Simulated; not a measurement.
## Si: the effect of functional

Crystal: Si.

```
CELL_PARAMETERS angstrom
-2.40258 2.40258 1.34676
2.40258 -2.40258 1.34676
2.40258 2.40258 -1.34676
ATOMIC_POSITIONS crystal
Si 0.50000 0.50000 0.00000
Si 0.25000 0.75000 0.50000
```

This isn't the form of Si at room conditions, which is diamond.

The cell isn't the ideal one: volume scaled by 1.04.

Alike in all runs:

| Item | Value |
| --- | --- |
| Program | unnamed code |
| Task | single point |
| Potentials or basis | all-electron LAPW, scalar-relativistic |
| Basis error allowed | 0.001 eV/atom |
| k mesh | 11 × 11 × 11 |
| Occupations | fermi-dirac, width 0.05 eV |
| Spin | no spin polarisation |

Q: One run gave: pressure -1.9 GPa. Which functional did it use?
A. r2SCAN
B. LDA
C. PBEsol

A: A.

| functional | cutoff | pressure (GPa) |
| --- | --- | --- |
| LDA | 183 eV (chosen from the basis error) | -4.9 |
| PBEsol | 182 eV (chosen from the basis error) | -3.6 |
| r2SCAN | 182 eV (chosen from the basis error) | -1.9 |

Wall-clock times with 2 atoms in the input: PBEsol single point, 6 s; LDA single point, 6.4 s; r2SCAN single point, 8 s. They ran on one thread of AMD EPYC 7R43 (Zen 3). The times give a sense of scale, and aren't a controlled comparison. The hosts were shared, and the program was a development build.
